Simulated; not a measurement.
EuMg2Sb2:

```
Eu Sb Mg
1.0
     4.69500    0.00000    0.00000
    -2.34750    4.06599    0.00000
     0.00000    0.00000    7.72400
Eu Sb Mg
1 2 2
Direct
  0.00000 0.00000 0.00000
  0.33333 0.66667 0.25290
  0.66667 0.33333 0.74710
  0.66667 0.33333 0.36920
  0.33333 0.66667 0.63080
```

```yaml
Program: an electronic-structure code
Task: relaxation of cell and atoms
Functional: RPBE
Dispersion: D4
Potentials_or_basis: built-in PAW
Cutoff: "420 eV (not typed: the program's choice for these potentials)"
k_mesh: 7 × 7 × 4
Occupations: fermi-dirac, width 0.05 eV
Spin: collinear spin, ferromagnetic start
Starting_moments: "[7.0, 0.0, 0.0, 0.0, 0.0] μB"
```

At the start: volume 29.49 Å³/atom.

Question: How do energy, volume and symmetry change on relaxing?

Answer: It ends after 5 steps and the volume is 28.54 Å³/atom (-3.2 %); space group P-3m1 (No. 164, to 0.05 Å); moment 7.00 μB per cell.

Step by step:
| step | energy change (eV) | largest force (eV/Å) | volume (Å³) |
| --- | --- | --- | --- |
| 1 | 0.0000 | 0.0949 | 147.45 |
| 2 | -0.0233 | 0.0593 | 142.44 |
| 3 | -0.0247 | 0.0367 | 142.52 |
| 4 | -0.0249 | 0.0018 | 142.70 |
| 5 | -0.0238 | 0.0017 | 142.70 |

Final structure:
```
CELL_PARAMETERS angstrom
4.67322 0.00000 0.00000
-2.33661 4.04712 0.00000
0.00000 0.00000 7.54529
ATOMIC_POSITIONS crystal
Eu 0.00000 0.00000 0.00000
Sb 0.33333 0.66667 0.24809
Sb 0.66667 0.33333 0.75191
Mg 0.66667 0.33333 0.36871
Mg 0.33333 0.66667 0.63129
```

Caveat: the plane-wave basis is chosen anew once the cell has moved, so the energies of steps on either side of that aren't comparable; a cell with one magnetic atom can't hold antiferromagnetic order, which such compounds often take; without U or exact exchange the f levels are misplaced, which can close gaps and shift moments and volumes; pairwise dispersion overbinds metals, which lowers pressure and volume; the PAW data sets come from PBE, with cores solved anew for the run's functional, which leaves a small shift of forces and pressure.

Timing: the RPBE+D4 cell relaxation behind this (5 atoms in its input) took 2.1 min of wall time on 2 threads of Arm Neoverse N1, with a peak memory of 0.63 GiB. Command: `dft run input.yaml --threads 2 --pin off --max-ram 5120MiB --backend cpu --events-out ev --progress --plain --runs-dir out`. The host was shared, so the time is rough. The program was a development build.
